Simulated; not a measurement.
## TlI: the effect of functional

TlI:

```
CELL_PARAMETERS angstrom
4.22580 0.00000 0.00000
0.00000 4.22580 0.00000
0.00000 0.00000 4.22580
ATOMIC_POSITIONS crystal
Tl 0.00000 0.00000 0.00000
I 0.50000 0.50000 0.50000
```

The cell isn't the ideal one: volume scaled by 1.02.

Alike in all runs:

* Program: an electronic-structure code
* Task: single point
* Potentials or basis: all-electron LAPW, scalar-relativistic
* Cutoff: 125 eV (chosen from the basis error)
* Basis error allowed: 0.001 eV/atom
* k mesh: 6 × 6 × 6
* Occupations: fermi-dirac, width 0.05 eV
* Spin: no spin polarisation

```csv
functional,gap on the mesh (eV),pressure (GPa)
LDA,1.53,-2.4
PBEsol,1.59,-1.2
r2SCAN,?,?
```

Q: What does the run with functional r2SCAN give?

A: gap on the mesh 2.03 eV; pressure 0.3 GPa.

Caveats: spin-orbit coupling is left out, which as a rule narrows the gap of such compounds by several tenths of an eV.

A k mesh can miss the band edges.

Runs at the PBE level aren't shown here.

Wall-clock times with 2 atoms in the input: LDA single point, 4 s; PBEsol single point, 4.3 s; r2SCAN single point, 5.8 s. They ran on one thread of Intel Xeon Platinum 8488C (Sapphire Rapids). This isn't a like-for-like benchmark. The hosts were shared, and the program was a development build.
